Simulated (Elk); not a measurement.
Crystal: NiPt.

```
Pt Ni
1.0
     2.70994    0.00000    0.00000
     0.00000    2.70994    0.00000
     0.00000    0.00000    3.57832
Pt Ni
1 1
Cartesian
  0.0000 0.0000 0.0000
  1.3550 1.3550 1.7892
```

The cell comes from a database or a generator and needn't be the stable form of this composition.

Base run:

* Program: Elk 11.2.3 (patched build)
* Functional: LDA
* Potentials or basis: APW+lo
* rgkmax: 8
* k mesh: 10 × 10 × 8
* Occupations: fermi-dirac, width 0.05 eV
* Spin: collinear spin, ferromagnetic start
* Seed fields in the spheres: [0.0, 1.0] a.u.

Its results: net moment -0.99 μB per cell; site moments Pt -0.33; Ni -0.68 μB.

The run is repeated on the same cell with these changes: functional from LDA to PBEsol. What comes out?

Net moment 1.09 μB per cell; site moments Pt +0.36; Ni +0.76 μB.

Caveats: no other magnetic states were tried; some core charge leaks from the spheres; the moments came out against the seed fields (some runs); their overall sign has no meaning (some runs).

Wall-clock times with 2 atoms in the input: PBEsol band structure, 13 min; LDA band structure, 33 min. They ran on 2 threads of Arm Neoverse V2. Launch command: `OMP_NUM_THREADS=2 elk`. Each time covers all that its run computed. The hosts were shared, so the times are rough.
